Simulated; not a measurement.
**Band structure of ZrGa3**

```
Zr Ga
1.0
    -1.98550    1.98550    4.36450
     1.98550   -1.98550    4.36450
     1.98550    1.98550   -4.36450
Zr Ga
1 3
Direct
  0.00000 0.00000 0.00000
  0.50000 0.50000 0.00000
  0.75000 0.25000 0.50000
  0.25000 0.75000 0.50000
```

Atoms are numbered in the order listed.

The geometry is COD entry 1523054, unchecked; take it as a test cell. It is an old determination, and later ones may differ.

Spin polarisation is left out, and whether a magnetic state lies lower isn't shown here.

These are results of DFT, PBE, all-electron LAPW, scalar-relativistic, not measurements.

Numerical set-up: a Γ-centred 12×12×12 k mesh, Fermi–Dirac smearing of 0.03 eV, basis error target 1 meV/atom, no spin polarisation.

Points in fractions of the reciprocal vectors of this cell: Γ (0, 0, 0), X (0, 0, 0.5), P (0.25, 0.25, 0.25), N (0, 0.5, 0), M (0.5, 0.5, -0.5), S (0.302, 0.698, -0.302), S0 (-0.302, 0.302, 0.302). The path joins them by straight lines in the order Γ–X–P–N–Γ–M–S–S0–Γ; legs that retrace an earlier one aren't tabulated. Energies are in eV from the Fermi level.

(1) Metal or insulator at this level of theory?

(2) Tabulate bands 43 to 48, counted from the lowest band of the run, along the path.

Answers

(1) No gap opens: metallic or semimetallic.

(2) 
```
k (1/Å)  point  band 43  band 44  band 45  band 46  band 47  band 48
   0.00      Γ    -1.63    -1.57    -1.57    -0.53     1.66     2.00
   0.28           -2.90    -1.87    -0.97    -0.41     1.44     2.51
   0.56           -3.37    -2.21    -1.65    -0.68     2.52     2.97
   0.84           -3.55    -2.36    -1.69    -1.01     1.32     2.97
   1.12      X    -3.57    -2.38    -2.32    -1.21     2.71     2.79
   1.21           -3.71    -2.35    -2.12    -1.27     2.78     2.79
   1.30           -3.95    -2.24    -1.70    -1.42     2.63     2.79
   1.39           -4.14    -2.07    -1.63    -1.30     2.13     2.79
   1.48      P    -4.21    -1.86    -1.86    -1.12     1.91     2.79
   1.68           -3.43    -2.18    -1.85    -0.91     1.77     2.75
   1.87           -3.10    -1.77    -1.75    -0.38     1.33     2.64
   2.07           -3.57    -1.62    -0.55     0.26     1.46     2.51
   2.27      N    -3.64    -1.53    -0.22     0.61     2.39     2.49
   2.49           -3.18    -1.37    -0.36     0.15     1.60     2.49
   2.70           -2.45    -1.17    -0.91    -0.17     1.04     2.18
   2.92           -1.98    -1.53    -1.43     0.56     0.69     1.61
   3.14      Γ    -1.63    -1.57    -1.57    -0.53     1.66     2.00
   3.32           -1.52    -1.52    -1.44     0.06     1.67     1.97
   3.50           -1.38    -1.38    -0.34     1.19     1.69     1.80
   3.68           -1.20    -1.20     0.05     1.46     1.46     1.72
   3.86      M    -1.10    -1.10     0.07     1.28     1.28     1.73
   4.02           -1.15    -1.14     0.49     1.07     1.27     1.69
   4.17           -1.25    -0.97     0.58     1.09     1.21     1.72
   4.33           -1.40    -0.66     0.05     1.05     1.07     1.88
   4.49      S    -1.50    -0.80    -0.42     0.73     0.91     2.27
   4.68           -2.07    -1.52    -0.30     0.61     1.63     2.53
   4.88           -3.64    -1.53    -0.22     0.61     2.39     2.49
   5.08           -2.07    -1.52    -0.30     0.61     1.63     2.53
   5.28     S0    -1.50    -0.80    -0.42     0.73     0.91     2.27
   5.52           -1.88    -1.36    -1.03    -0.02     1.87     2.45
   5.75           -2.55    -1.55    -0.82    -0.77     1.49     2.17
   5.99           -1.90    -1.89    -1.37     0.31     1.04     1.43
   6.23      Γ    -1.63    -1.57    -1.57    -0.53     1.66     2.00
```

The run behind this (4 atoms in its input) needed 3.4 min on one thread (processor not recorded). The program was a development build.
